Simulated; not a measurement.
## Competing spin states in FeP

```
Fe P
1.0
     5.18700    0.00000    0.00000
     0.00000    3.09300    0.00000
     0.00000    0.00000    5.79300
Fe P
4 4
Direct
  0.99500 0.75000 0.20000
  0.00500 0.25000 0.80000
  0.50500 0.25000 0.70000
  0.49500 0.75000 0.30000
  0.81000 0.75000 0.57000
  0.19000 0.25000 0.43000
  0.69000 0.25000 0.07000
  0.31000 0.75000 0.93000
```

Method: PBE, PAW datasets, plane waves to 420 eV, 5×7×4 Γ-centred mesh, fermi-dirac occupations of width 0.050 eV. The atoms are fixed and numbered as listed; spin is collinear, without spin-orbit coupling.

The cycle has several fixed points for this cell. Moments (μB):

```csv
state,Fe1,Fe2,Fe3,Fe4,other atoms together,size of the net moment a cell
A,0.71,-0.71,0.71,-0.71,0.00,0.00
B,0.60,-0.60,-0.60,0.60,0.00,0.00
C,0.61,0.61,-0.61,-0.61,0.00,0.00
D,0.58,0.47,0.57,-0.73,-0.04,0.85
E,0.44,0.44,0.44,0.44,-0.08,1.65
F,0.00,0.00,0.00,0.00,0.00,0.00
```

Site moments are taken in small spheres that don't touch (radius about 0.4 of the atom's shortest bond), so those of the magnetic atoms read low, and they needn't add up to the net moment. State F was run without spin polarisation.

**Question.** Which state has the lowest energy at zero smearing, and how far up are the others?

**Answer.** State A (antiparallel, compensated) comes first by a margin too small to trust; B (antiparallel, compensated) lies 1.5 meV above it, D (antiparallel, not compensated) lies 4.3 meV above it, C (antiparallel, compensated) lies 4.7 meV above it, E (parallel moments) lies 9.8 meV above it, F (without moments) lies 27 meV above it, all counted an atom of the cell. The two lowest differ by only 3.1 meV for each atom with a column above, which mesh or functional could overturn.

**Question.** What does magnetism gain here?

**Answer.** 27 meV an atom of the cell, or 54 meV for each Fe atom, against state F, which has none. In a metal like this the level decides whether moments form at all, so this is no ordering energy.

Of 5 runs begun from atoms with typed moments, each in a different pattern, 1 ended in state A: one start isn't enough to call a state the ground state.

The cell is that of a Crystallography Open Database entry, unchanged.

Caveats: only orders that fit this cell and collinear spins were tried, so the true order may need a larger cell or canted moments; atoms and cell are not relaxed, and each state would relax in its own way; the k mesh is coarse, so differences of a few meV are uncertain where a state is a metal; one start a pattern, so a lower state of the same pattern may exist.
